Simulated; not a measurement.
Input and command of a calculation (plane waves; scalar-relativistic PAW potentials unless the input names others):

```yaml
crystal:
  lattice:
    - [-4.4775490539, -4.4775490539, -6.3307047644]
    - [4.4775490539, -4.4775490539, 6.3307047644]
    - [-4.4775490539, 4.4775490539, 6.3307047644]
  atoms:
    - { symbol: Al, position: [0.520081158, 1.0109367028, 0.4913546591] }
    - { symbol: Al, position: [0.4659133262, 0.4790869692, 1.0144120289] }
    - { symbol: Al, position: [0.9931487309, 0.9881407317, 0.9953107615] }
    - { symbol: Al, position: [1.0156499677, 0.5109852454, 0.4962993571] }
    - { symbol: In, position: [0.0146427734, 0.9968428802, 0.502003244] }
    - { symbol: In, position: [-0.003660982, 0.5107737406, 0.9892007309] }
    - { symbol: In, position: [0.4949984347, 0.9963448729, 0.9825023025] }
    - { symbol: In, position: [0.5219040313, 0.5107356534, 0.5150143273] }
    - { symbol: Sb, position: [0.2699619603, 0.8748445457, 0.6051299714] }
    - { symbol: Sb, position: [0.2208421879, 0.3536180124, 0.133250826] }
    - { symbol: Sb, position: [0.7372558978, 0.8431502314, 0.1066630778] }
    - { symbol: Sb, position: [0.765421767, 0.3751056402, 0.6100502804] }
    - { symbol: Sb, position: [0.2725645099, 0.3949089605, 0.650754776] }
    - { symbol: Sb, position: [0.2599588802, 0.8913650372, 0.1275464066] }
    - { symbol: Sb, position: [0.7451369203, 0.3946635994, 0.1231686445] }
    - { symbol: Sb, position: [0.7642972706, 0.8913626751, 0.631742634] }
    - { symbol: Ag, position: [-0.0656112083, 0.2146993481, 0.2817587753] }
total_charge: 1
basis:
  ecutwfc: 420
  xc_grid: 2
kpoints:
  mp_grid: { grid: [3, 3, 3], shift: [0.0, 0.0, 0.0] }
hamiltonian:
  xc: pbesol
  dispersion: d3bjatm
scf:
  occupations: { method: gaussian, width: 0.02 }
output:
  forces: true
  eigenvalues: true
```

```bash
dft run input.yaml --threads 4 --pin off --max-ram 10240MiB --backend cpu --events-out ev --progress --plain --runs-dir out
```

Abridged log:
```
Pseudopotentials: kind: paw
Pseudopotential: Al, paw, valence charge 3, recommended cutoff 420 eV (normal)
Pseudopotential: In, paw, valence charge 13, recommended cutoff 420 eV (normal)
Pseudopotential: Sb, paw, valence charge 15, recommended cutoff 420 eV (normal)
Pseudopotential: Ag, paw, valence charge 19, recommended cutoff 420 eV (normal)
Functional definition: PBEsol
Crystal: 17 atoms, lattice volume = 507.683 Å³
Basis set: ecut = 420 eV, 9841 PW (Γ), exchange–correlation on 120×120×120 points (8 copies of the dense FFT grid, shifted against one another)
Bands: 122, of which v1, the nominal top of the filled ones, is band 101 counted from 1 (100 counted from 0)
Symmetry: 1 space group operations
Space group: P1 (ITA 1), of the structure as read, at distance tolerance 8.0e-5 Å
k-points: 14 of 27 (time reversal used)
Initial density: superposition of atomic densities (neutral atoms scaled as one to the charged cell's electrons: chi_scale 0, normalization atom), corrected by the library's trained network
Initial wavefunctions: pseudopotential atomic-orbital guess
Functional: x = pbesol(κ = 0.804, μ = 0.12345679), c = pbesol(β = 0.046)
SCF iter   1: F=—  HF=-83000.697019 eV  |F-HF|=—  |Δ(HF+E_count)|=         —  Δρ=1.23e-2  dr2=1.52e0  ethr=1.77e-3  ⟨swp⟩=6.3  Hψ=6546  notcnv=0  defer=51
SCF iter   2: F=—  HF=-83000.290050 eV  |F-HF|=—  |Δ(HF+E_count)|=   4.07e-1  Δρ=3.90e-3  dr2=9.57e-2  ethr=7.50e-4  ⟨swp⟩=3.0  Hψ=3546  notcnv=0  defer=208
SCF iter   3: F=—  HF=-83000.261541 eV  |F-HF|=—  |Δ(HF+E_count)|=   2.85e-2  Δρ=1.33e-3  dr2=1.46e-2  ethr=4.74e-5  ⟨swp⟩=3.0  Hψ=3104  notcnv=0  defer=138
automatic band count: iteration 3 solves 117 bands in place of 122: the levels show a gap, and the empty bands left out lie too high to hold charge; the band table lists the bands solved (type scf.n_extra_bands for more)
SCF iter   4: F=—  HF=-83000.257252 eV  |F-HF|=—  |Δ(HF+E_count)|=   4.29e-3  Δρ=5.26e-4  dr2=1.34e-3  ethr=7.24e-6  ⟨swp⟩=2.2  Hψ=3003  notcnv=0  defer=138
SCF iter   5: F=—  HF=-83000.257139 eV  |F-HF|=—  |Δ(HF+E_count)|=   1.13e-4  Δρ=1.11e-4  dr2=5.80e-5  ethr=6.63e-7  ⟨swp⟩=2.0  Hψ=2940  notcnv=0  defer=138
SCF iter   6: F=—  HF=-83000.256834 eV  |F-HF|=—  |Δ(HF+E_count)|=   3.06e-4  Δρ=2.87e-5  dr2=6.60e-6  ethr=2.87e-8  ⟨swp⟩=2.0  Hψ=3012  notcnv=0  defer=138
SCF iter   7: F=—  HF=-83000.256837 eV  |F-HF|=—  |Δ(HF+E_count)|=   3.43e-6  Δρ=9.37e-6  dr2=7.60e-7  ethr=3.27e-9  ⟨swp⟩=3.0  Hψ=2900  notcnv=0  defer=138
SCF iter   8: F=—  HF=-83000.256838 eV  |F-HF|=—  |Δ(HF+E_count)|=   5.93e-7  Δρ=3.15e-6  dr2=1.04e-7  ethr=4.95e-11  ⟨swp⟩=12.7  Hψ=7684  notcnv=0
SCF iter   9: F=-83000.256838 eV  HF=-83000.256838 eV  |F-HF|=4.51e-10  |Δ(HF+E_count)|=   5.82e-8  Δρ=9.01e-7  dr2=7.55e-9  ethr=4.95e-11  ⟨swp⟩=4.3  Hψ=5113  notcnv=0
SCF 1 converged in 9 iterations: F = -83000.256838 eV  dr2 = 7.55e-9
SCF converged after 9 iterations
Free energy (F): -83000.256838 eV
Harris-Foulkes:  -83000.256838 eV  (|F-HF|=4.51e-10)
Internal energy: -83000.256838 eV  (E = F + TS)
E sigma→0 (E₀):  -83000.256838 eV
Fermi energy:    7.528049 eV
  E_disp       = -5.510495  (pairwise vdW)
--- Forces (eV/Å), atoms counted from 1 ---
  atom   1  Al     0.00097556     0.00754145     0.00276262
  atom   2  Al    -0.00268605    -0.00419643     0.00634779
  atom   3  Al    -0.00142172     0.00411413    -0.00336251
  atom   4  Al     0.00470958    -0.00195737     0.00209621
  atom   5  In    -0.00763675     0.00132227    -0.00377840
  atom   6  In     0.00758173    -0.00164481     0.00817088
  atom   7  In    -0.00671154    -0.01297436     0.00086079
  atom   8  In    -0.00667452    -0.00652227     0.00454351
  atom   9  Sb    -0.00417202    -0.00226935     0.00394406
  atom  10  Sb    -0.00130148    -0.00325466    -0.01085138
  atom  11  Sb     0.00756798     0.00738580    -0.00712223
  atom  12  Sb    -0.00090425     0.00727933    -0.00334995
  atom  13  Sb    -0.00737885     0.00005061    -0.00154718
  atom  14  Sb    -0.00393600    -0.00046983    -0.00132850
  atom  15  Sb     0.00416658     0.00667466    -0.00910087
  atom  16  Sb     0.00341195     0.00321332     0.00042366
  atom  17  Ag     0.01440982    -0.00430244     0.01128273
```

Apart from outputs, empty bands and the relaxation, which only the reference makes, the input differs from a reference run on usual settings in hamiltonian.dispersion: not typed → "d3bjatm". The reference, at the same geometry, ended its own course with largest force 0.020 eV/Å, gap on the mesh 0.14 eV. This run converged in 9 SCF iterations with an energy at zero smearing 324 meV/atom below the reference's (the Hamiltonian itself differs), largest force 0.019 eV/Å, gap on the mesh 0.14 eV.

Time: 34 s on 4 threads of Arm Neoverse V2, with other jobs on the host, peak memory 1.8 GiB.